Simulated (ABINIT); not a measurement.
# TaRu (Pm-3m) in ABINIT: phonons with PBE

Aim: the phonons of TaRu with PBE.

Everything below comes from runs of ABINIT 10.8.3 (patched build). Logs are shortened: lines on timing, memory, paths and dates and some standing lists are left out, and cuts for length are marked. The log counts tension as positive stress, the text compression.

### 1 Starting point

The structure is cubic, space group Pm-3m (No. 221). The conventional cell has a = 3.187 Å, b = 3.187 Å, c = 3.187 Å, α = 90.00°, β = 90.00°, γ = 90.00°. Around Ta (site symmetry m-3m) lie 8 Ru at 2.76 Å. Ru (site symmetry m-3m) has 8 Ta at 2.76 Å as nearest neighbours.

### 2 Phonons, PBE

run.abi

```
# Datasets
ndtset 2

# Pseudopotentials
pp_dirpath "./"
pseudos "Ta.GGA_PBE-JTH.xml, Ru.GGA_PBE-JTH.xml"

# Structure
acell 3.187 3.187 3.187 Angstrom
rprim
     1.0000000000     0.0000000000     0.0000000000
     0.0000000000     1.0000000000     0.0000000000
     0.0000000000     0.0000000000     1.0000000000
ntypat 2
znucl 73 44
natom 2
typat 1 2
xred
            1/2            1/2            1/2
            0.0            0.0            0.0

# Plane-wave basis
ecut 16.0
pawecutdg 32.0
pawxcdev 0

# k points
ngkpt 10 10 10
nshiftk 1
shiftk 0.0 0.0 0.0

# Exchange and correlation
ixc 11

# Bands and occupations
nband 23
occopt 6
tsmear 0.00499791

# SCF cycle
nstep 80

# Output
prteig 0
prtebands 0
prtwf 0
prtden 0
prtpot 0

# Dataset 1: ground state
kptopt1 1
tolvrs1 1.0e-11
prtwf1 1
tolwfr1 1.0e-14
nbdbuf1 4
nline1 6

# Dataset 2: response at q = 0 to atomic displacements
rfphon2 1
rfatpol2 1 2
rfdir2 1 1 1
getwfk2 1
kptopt2 2
nqpt2 1
qpt2 0.0 0.0 0.0
tolvrs2 1.0e-8
```

mrgddb.in

```
merged_DDB
TaRu
2
runo_DS1_DDB
runo_DS2_DDB
```

anaddb.abi

```
ddb_filepath "merged_DDB"
output_file "anaddb.abo"
outdata_prefix "ana"
asr 1
chneut 0
dipdip 0
dieflag 0
enunit 0
eivec 1
nph1l 1
qph1l 0.0 0.0 0.0 1.0
```

Potentials or basis: JTH PAW PBE v2.0.

The run is started by

```
$ abinit run.abi > log 2>&1
$ mrgddb < mrgddb.in > mrgddb.log 2>&1
$ anaddb anaddb.abi > anaddb.log 2>&1
```

run.abo:

```text
.Version 10.8.3 of ABINIT
 DATASET    1 : space group Pm -3 m (#221); Bravais cP (primitive cubic)
================================================================================
 Values of the parameters that define the memory need for DATASET  1.
     intxc =       0    ionmov =       0      iscf =      17    lmnmax =      18
     lnmax =       6     mgfft =      24  mpssoang =       3    mqgrid =    3001
     natom =       2  nloc_mem =       2    nspden =       1   nspinor =       1
    nsppol =       1      nsym =      48    n1xccc =       1    ntypat =       2
    occopt =       6   xclevel =       2
       mpw =         682          nfft =       13824          nkpt =          56
 PAW method is used; the additional fine FFT grid is defined by:
   mgfftf=        32    nfftf =     32768
================================================================================
================================================================================

 DATASET    2 : space group Pm -3 m (#221); Bravais cP (primitive cubic)
================================================================================
 Values of the parameters that define the memory need for DATASET  2 (RF).
     intxc =       0      iscf =       7    lmnmax =      18     lnmax =       6
     mgfft =      24  mpssoang =       3    mqgrid =    3001     natom =       2
  nloc_mem =       2    nspden =       1   nspinor =       1    nsppol =       1
      nsym =      48    n1xccc =       1    ntypat =       2    occopt =       6
   xclevel =       2
      nfft =       13824          nkpt =         504
================================================================================
================================================================================

--------------------------------------------------------------------------------
------------- Echo of variables that govern the present computation ------------
--------------------------------------------------------------------------------
 -outvars: echo values of preprocessed input variables --------
            acell      6.0225571633E+00  6.0225571633E+00  6.0225571633E+00 Bohr
              amu      1.80947900E+02  1.01070000E+02
             ecut      1.60000000E+01 Hartree
           getwfk1          0
           getwfk2          1
             iscf1         17
             iscf2          7
                       outvar_i_n : Printing only first  50 k-points.
              ixc          11
           jdtset        1    2
                       outvar_i_n : Printing only first  50 k-points.
           kptopt1          1
           kptopt2          2
         kptrlatt       10    0    0      0   10    0      0    0   10
          kptrlen      6.02255716E+01
            natom           2
            nband1         23
            nband2         23
           nbdbuf1          4
           nbdbuf2          2
           ndtset           2
            ngfft          24      24      24
[... 384 lines left out ...]

--------------------------------------------------------------------------------

 dfpt_looppert : total number of electrons, from k and k+q
  fully or partially occupied states are    2.900000E+01 and    2.900000E+01.
 Initialisation of the first-order wave-functions :
  ireadwf=   0

--- !BeginCycle
iteration_state: {dtset: 2, }
solver: {iscf: 7, nstep: 80, nline: 4, wfoptalg: 10, }
tolerances: {tolvrs: 1.00E-08, }
...

     iter   2DEtotal(Ha)        deltaE(Ha) residm    vres2
-ETOT  1   1617.8564537320      4.706E+03 1.970E+01 3.664E+06
 ETOT  2   40.422990665351     -1.577E+03 8.277E+00 7.273E+04
 ETOT  3   1.9449312564500     -3.848E+01 1.227E+01 8.044E+02
 ETOT  4   1.6599539915531     -2.850E-01 1.290E+00 5.422E+01
 ETOT  5   1.6431019655864     -1.685E-02 3.971E+00 6.719E-01
 ETOT  6   1.6431261415544      2.418E-05 3.979E-01 9.149E-01
 ETOT  7   1.6426067039145     -5.194E-04 1.213E+00 4.967E-02
 ETOT  8   1.6425879454426     -1.876E-05 1.271E-01 2.572E-02
 ETOT  9   1.6425707223614     -1.722E-05 3.897E-01 5.657E-04
 ETOT 10   1.6425704872889     -2.351E-07 4.082E-02 2.648E-04
 ETOT 11   1.6425703197690     -1.675E-07 1.256E-01 8.371E-06
 ETOT 12   1.6425703139092     -5.860E-09 1.318E-02 6.285E-07
 ETOT 13   1.6425703136336     -2.756E-10 4.062E-02 8.749E-08
 ETOT 14   1.6425703135754     -5.821E-11 4.266E-03 3.653E-10

 At SCF step   14       vres2   =  3.65E-10 < tolvrs=  1.00E-08 =>converged.
================================================================================

 ----iterations are completed or convergence reached----

 Mean square residual over all n,k,spin=   16.302E-07; max=  42.657E-04

 2DEtotal=    0.1642570314E+01 Ha. Also 2DEtotal=    0.446966152389E+02 eV
    (2DErelax=    3.0895229652E+03 Ha. 2DEnonrelax=   -3.0878803948E+03 Ha)
    (  non-var. 2DEtotal :    1.6423363064E+00 Ha)

================================================================================

 ---- first-order wavefunction calculations are completed ----

 ==> Compute Derivative Database <==

  Dynamical matrix, in cartesian coordinates,
   if specified in the inputs, asr has been imposed
     j1       j2             matrix element
  dir pert dir pert     real part    imaginary part

   1    1   1    1         0.0455497052         0.0000000000
   1    1   1    2        -0.0455497052         0.0000000000

   2    1   2    1         0.0455497052         0.0000000000
   2    1   2    2        -0.0455497052         0.0000000000
[... 10 lines left out ...]
   3    2   3    1        -0.0455480951         0.0000000000
   3    2   3    2         0.0455480951         0.0000000000

  Phonon wavevector (reduced coordinates) :  0.00000  0.00000  0.00000
 Phonon energies in Hartree :
   0.000000E+00  0.000000E+00  0.000000E+00  6.207379E-04  6.207379E-04
   6.207379E-04
 Phonon frequencies in cm-1    :
   0.000000E+00  0.000000E+00  0.000000E+00  1.362362E+02  1.362362E+02
   1.362362E+02

== END DATASET(S) ==============================================================
================================================================================

 -outvars: echo values of variables after computation  --------
            acell      6.0225571633E+00  6.0225571633E+00  6.0225571633E+00 Bohr
           etotal1    -1.5468329626E+02
           etotal2     1.6425703136E+00
            fcart1    -0.0000000000E+00 -0.0000000000E+00 -0.0000000000E+00
                      -0.0000000000E+00 -0.0000000000E+00 -0.0000000000E+00
            fcart2     0.0000000000E+00  0.0000000000E+00  0.0000000000E+00
                       0.0000000000E+00  0.0000000000E+00  0.0000000000E+00
           strten1     1.2513032875E-04  1.2513032875E-04  1.2513032875E-04
                       0.0000000000E+00  0.0000000000E+00  0.0000000000E+00
           strten2     0.0000000000E+00  0.0000000000E+00  0.0000000000E+00
                       0.0000000000E+00  0.0000000000E+00  0.0000000000E+00
           xangst      1.5935000000E+00  1.5935000000E+00  1.5935000000E+00
                       0.0000000000E+00  0.0000000000E+00  0.0000000000E+00
             xred      5.0000000000E-01  5.0000000000E-01  5.0000000000E-01
                       0.0000000000E+00  0.0000000000E+00  0.0000000000E+00
 Calculation completed.
```

Wall time 4.5 min (1 thread of AMD EPYC 7R43 (Zen 3), shared host); peak memory 0.52 GiB.

Results:

```
Free energy                   : -4209.1469 eV
Band gap on the k mesh        : none (metal or under the smearing width)
Highest phonon frequency at Γ : 136 cm⁻¹
```

Phonon frequencies in cm⁻¹ (negative: imaginary):
```csv
q point,frequencies
"(0.000, 0.000, 0.000)",0 0 0 136 136 136
```

 The run has no spin-orbit coupling, so splittings on Ta are missing.
